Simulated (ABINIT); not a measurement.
The system is SnS2 (Berndtite-2T).

```
Sn S
1.0
     3.63900    0.00000    0.00000
    -1.81950    3.15147    0.00000
     0.00000    0.00000    5.86800
Sn S
1 2
Direct
  0.00000 0.00000 0.00000
  0.66667 0.33333 0.75000
  0.33333 0.66667 0.25000
```

Program: ABINIT 10.8.3 (patched build). Alike in all runs: potentials or basis JTH PAW PBE v2.0; no spin polarisation; cell as given; cutoff (eV) 544; smearing fermi-dirac 0.05 eV. Hardware: 1 thread of Arm Neoverse V1, on a shared host.

Order these runs on this cell by their wall time, lowest first.
A. task single point; level PBE; k mesh 3 × 3 × 2; mesh quality coarse
B. task band structure; level revPBE; k mesh 8 × 8 × 5; mesh quality not flagged
C. task single point; level PBE; k mesh 6 × 6 × 4; mesh quality not flagged

A (11 s), C (28 s), B (110 s).

Caveats: some runs use coarse meshes.
